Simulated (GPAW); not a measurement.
Crystal: SnS2 (Berndtite-2T).

```
CELL_PARAMETERS angstrom
3.63900 0.00000 0.00000
-1.81950 3.15147 0.00000
0.00000 0.00000 5.86800
ATOMIC_POSITIONS crystal
Sn 0.00000 0.00000 0.00000
S 0.66667 0.33333 0.75000
S 0.33333 0.66667 0.25000
```

Program: GPAW 26.7.0. Alike in all runs: task band structure; spin SOC, no magnetisation; cell as given; k mesh 6 × 6 × 3; cutoff (eV) 600; smearing fermi-dirac 0.05 eV.

Question: Order these runs on this cell by their pressure, lowest first.
A. level BLYP; potentials or basis PAW data sets generated in the run's folder for this functional, pw; eigensolver davidson; band points 80
B. level OLYP; potentials or basis PAW data sets generated in the run's folder for this functional, pw; eigensolver davidson; band points 100
C. level r4SCAN; potentials or basis GPAW PAW data sets (gpaw-data 1.2.1), pw; band points 100

Answer: C (1.8 GPa), B (4.7 GPa), A (8.3 GPa).

Caveats: spin-orbit coupling was added after a scalar SCF, so levels and gaps hold it while energy, forces, pressure and moments don't; this functional lacks dispersion, which binds the layers, so the pressure and a relaxed spacing across them are unreliable (some runs); the PAW data sets were made with another functional, which shifts forces and pressure a little (some runs).

Runs at the PBE level aren't shown here.

Wall times with 3 atoms in the input: OLYP band structure, 69 s on one thread of Intel Xeon Platinum 8488C (Sapphire Rapids); BLYP band structure, 91 s on one thread of Arm Neoverse V1; r4SCAN band structure, 5.7 min on one thread of Arm Neoverse V1. This isn't a like-for-like benchmark. The hosts were shared, so the times are rough.
